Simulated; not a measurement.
Here are 4 structures of Mg3ZnO4, each relaxed with r2SCAN (a PAW code). (Simulation; spin polarisation is off.)

- database Pm-3m (8 atoms): space group Pm-3m (No. 221), cubic; a = 4.223 Å in the conventional setting, 9.41 Å³ an atom. Mg has 6 O at 2.11 Å; Zn has 6 O at 2.11 Å; O has 4 Mg at 2.11 Å and 2 Zn at 2.11 Å; O has 6 Mg at 2.11 Å.
- database P4/mmm (8 atoms): space group P4/mmm (No. 123), tetragonal; conventional cell a = 2.987 Å, c = 8.439 Å, 9.41 Å³ an atom. Mg is surrounded by 6 O at 2.11 Å; Mg is surrounded by 6 O at 2.09–2.11 Å; Zn is surrounded by 6 O at 2.11–2.13 Å; O is surrounded by 5 Mg at 2.09–2.11 Å and 1 Zn at 2.13 Å; O is surrounded by 2 Mg at 2.11 Å and 4 Zn at 2.11 Å; O is surrounded by 6 Mg at 2.11 Å.
- database R-3m (8 atoms): the symmetry is R-3m (No. 166, trigonal); a = 2.986 Å, c = 29.206 Å in the conventional setting, 9.40 Å³ an atom. Mg has 6 O at 2.09–2.11 Å; Mg has 6 O at 2.11 Å; Zn has 6 O at 2.13 Å; O has 6 Mg at 2.11 Å; O has 3 Mg at 2.09 Å and 3 Zn at 2.13 Å.
- database Cmmm (8 atoms): the symmetry is Cmmm (No. 65, orthorhombic); conventional cell a = 5.965 Å, b = 8.440 Å, c = 2.987 Å, 9.40 Å³ an atom. Mg has 6 O at 2.09 Å; Mg has 6 O at 2.11 Å; Zn has 6 O at 2.13 Å; O has 5 Mg at 2.09–2.11 Å and 1 Zn at 2.13 Å; O has 4 Mg at 2.09–2.11 Å and 2 Zn at 2.13 Å.

(1) Which is lowest in energy with r2SCAN, and by how much?

(2) Does the order change among the functionals that relaxed these cells?

(3) What gaps does HSE06 give on these cells?

(4) What gaps does PBE give on these cells?

## Answers

(1) With r2SCAN the two lowest, database Pm-3m (8 atoms) and database Cmmm (8 atoms), differ by 1 meV an atom, less than the 3 meV that these k meshes can be trusted to. Other structures, not computed here, could lie lower. In meV an atom: database Pm-3m (8 atoms), 0; database Cmmm (8 atoms), 1; database P4/mmm (8 atoms), 2; database R-3m (8 atoms), 3.

(2) It can't be told. With PBE the lowest cells aren't resolved. PBE: database Pm-3m (8 atoms) 0, database P4/mmm (8 atoms) 2, database R-3m (8 atoms) 4, database Cmmm (8 atoms) 1 meV an atom.

(3) database Pm-3m (8 atoms): 4.21 i (M → Γ); database P4/mmm (8 atoms): 4.53 i (X–R (0.89) → Γ); database R-3m (8 atoms): 5.19 i (T → Γ); database Cmmm (8 atoms): 5.29 i (S → Γ) (eV; d direct, i indirect).

(4) database Pm-3m (8 atoms): 2.34 i (R–M (0.67) → Γ); database R-3m (8 atoms): 3.39 i (T → Γ); database Cmmm (8 atoms): 3.45 i (T → Γ) (eV; d direct, i indirect).

Where an edge lies off the special points, it is a point of the mesh or the k point where a search put PBE's edge or least direct gap, reused for the other functionals, whose own edges may lie a little apart.

The meshes of the hybrids are coarse, so their gaps aren't converged to the digits shown.

Timing: 23 timed runs behind this (inputs of 8 atoms) took 2.2 s to 3.5 min of wall time each (median 19 s), on 4 threads of various AMD EPYC, Arm Neoverse and Intel Xeon processors. For example: PBE band structure (4 runs), 2.2 to 8.8 s each; r2SCAN single point (4 runs), 3 to 14 s each; PBE relaxation (4 runs), 3.8 to 19 s each; r2SCAN relaxation (4 runs), 9.4 to 60 s each; HSE06 single point (4 runs), 34 s to 3.5 min each. Launch command of the longest: `dft run input.yaml --threads 4 --pin off --max-ram 6451MiB --backend cpu --events-out ev --progress --plain --runs-dir out`. Each time covers all that its run computed. The hosts were shared, so the times are rough. The program was a development build.
